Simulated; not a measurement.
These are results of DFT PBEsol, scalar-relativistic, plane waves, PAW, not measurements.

Settings: cutoff 420 eV, Γ-centred mesh 16×16×16 on the computed 3-atom cell, Gaussian smearing of 0.10 eV; no spin polarisation.

```
Hf Mo
1.0
     0.00000    2.35645    6.64400
     1.58479    0.00000    6.64400
     1.58479    2.35645    0.00000
Hf Mo
1 2
Direct
  0.00000 0.00000 0.00000
  0.32551 0.32551 0.67449
  0.67449 0.67449 0.32551
```

Q: Is this geometry at equilibrium? Which atom feels the largest force?

A: It isn't. Atom 3 (Mo) feels (0.00, 0.00, -0.20) eV/Å, 0.200 eV/Å in size, and symmetry-related atoms feel the same size.

Q: Give all forces and the stress.

A:
```json
{"atom": "Hf1", "Fx": "0.000", "Fy": "0.000", "Fz": "0.000"}
{"atom": "Mo2", "Fx": "0.000", "Fy": "0.000", "Fz": "0.200"}
{"atom": "Mo3", "Fx": "0.000", "Fy": "0.000", "Fz": "-0.200"}
```
Stress (GPa, compression positive):
```
4.80 0.00 0.00
0.00 3.61 0.00
0.00 0.00 5.68
```

Spin–orbit coupling is left out, which can shift energies with elements as heavy as these.

Cost: the PBEsol single point behind this (3 atoms in its input) took 59 s of wall time on one thread (processor not recorded). The program was a development build.
